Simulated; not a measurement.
**Two inputs for Tl2S with a Tl vacancy**

Cell: a cell of Tl2S (space group R3) built from a COD entry, with all atoms left at the host's positions.

```
Tl S
1.0
     6.07500    3.50740    6.06333
    -6.07500    3.50740    6.06333
     0.00000   -7.01481    6.06333
Tl S
17 9
Cartesian
  -5.7810 -1.3714 10.7060
  4.0781 -4.3208 10.7060
  1.7028 5.6922 10.7060
  0.1853 -4.4912 10.3641
  3.7969 2.4061 10.3641
  -3.9822 2.0852 10.3641
  0.2497 2.5102 10.3222
  -2.2988 -1.0389 10.3222
  2.0491 -1.4714 10.3222
  -3.7944 -2.3920 14.0293
  3.9688 -2.0901 14.0293
  -0.1744 4.4821 14.0293
  -1.7539 1.3093 7.6022
  -0.2570 -2.1735 7.6022
  2.0048 0.8320 13.6728
  -1.7229 1.3202 13.6728
  -0.2819 -2.1521 13.6728
  0.0000 0.0000 0.6639
  0.0000 0.0000 5.5995
  0.0000 0.0000 11.6519
  -3.9974 -0.0386 6.5526
  2.0321 -3.4425 6.5526
  1.9653 3.4811 6.5526
  4.1006 -0.1045 11.7629
  -1.9598 3.6035 11.7629
  -2.1408 -3.4990 11.7629
```

Atoms are numbered from 1 in the order listed; like atoms form one site, named after its first atom.

Reference run. Level of theory: DFT, PBE, plane waves and PAW, scalar-relativistic, 420 eV cutoff, Γ-centred 2×2×2 k-points, Fermi–Dirac smearing 0.01 eV, cell charge -1.

Q: The input is changed as follows: `scf.occupations.width`: 0.01 → 0.05; `kpoints.mp_grid.grid`: [2, 2, 2] → [1, 1, 1]. What happens to V_zz (10²¹ V/m²) and η?

A: 

```tsv
site	atom	V_zz reference	η reference	V_zz changed	η changed
Tl1	1	-15.14	0.54	-21.0	0.33
Tl2	2	-16.54	0.73	-20.7	0.59
Tl3	3	-15.61	0.51	-23.0	0.39
Tl4	4	-10.85	0.44	-18.22	0.49
Tl6	6	13.37	0.76	-18.18	0.81
Tl8	8	13.23	0.58	18.06	0.99
Tl9	9	10.53	0.88	-12.67	0.21
Tl10	10	12.96	0.73	-20.3	0.82
Tl11	11	15.09	0.76	-22.0	0.95
Tl12	12	10.32	0.96	-18.87	0.72
Tl13	13	-12.90	0.69	-18.84	0.24
Tl14	14	-12.91	0.67	-21.5	0.21
Tl15	15	-12.15	0.66	-16.77	0.37
Tl16	16	-10.87	0.74	-16.72	0.29
Tl17	17	-17.83	0.47	-23.4	0.22
S19	19	-4.12	0.11	3.35	0.33
S23	23	-4.01	0.43	2.61	0.68
S25	25	-3.99	0.47	2.81	0.40
```

The largest change of V_zz along a kept axis is on Tl14, from -12.91 to -21.5. In per cent, |V_zz| changes by +25 to +68 on Tl (all sites that start above 0.5, bar those whose gradient vanishes or changes sign or whose main axis turns by over 40°). Where |V_zz| stays above 0.1 and the axes keep their order, η moves most on Tl8, from 0.58 to 0.99. On Tl17, Tl14, Tl13, Tl15, Tl16, S25, S18 (not all in the table) V_xx and V_yy change places (or their axes turn by over 50°), so the two values of η hide a larger change. V_zz changes sign on S25 (axis turned by 39°), S18 (axis turned by 13°) (not all in the table). On Tl11, Tl6, Tl10, Tl9, Tl12, S19, S23, S21 and 4 more sites (not all in the table) the largest principal value lies along another axis in the second run, so the two V_zz can't be compared directly. The table leaves out 8 of the 26 sites, with |V_zz| up to 23.19; their tensors move by 7.90 at most along any direction. The statements above cover all sites. At these positions the changed run has forces up to 1.7 eV/Å, so its atoms aren't at their own equilibrium. Its pressure is 6 GPa, against 2 GPa in the reference run. SCF iterations: 10 and 10. In the changed run the k-mesh is coarser than the standard one, so its values aren't converged ones.

On the reference run: The defect repeats with the cell of 26 atoms, so it feels its images: sites between two images don't show the values beside a lone defect, and zeros or small values of η there can come from the images' arrangement. S and Tl carry a gradient in the pure host already, so the values there aren't the defect's effect alone. A uniform background compensates the cell's charge. Spin–orbit coupling is left out, which by the program's warning shifts gradients at and beside heavy atoms such as Tl by some per cent, and by up to a factor of two. The neighbours have not yet relaxed around the defect (largest force 0.32 eV/Å), so a real crystal will differ.

Timing: of two timed runs behind this (inputs of 26 atoms), the shorter took 21 s of wall time and the longer 98 s, on one thread of Arm Neoverse V2. Launch command: `dft run input.yaml --threads 1 --pin off --max-ram 3072MiB --backend cpu --events-out ev --progress --plain --runs-dir out`. The machines were shared, so the times are rough. The program was a development build.
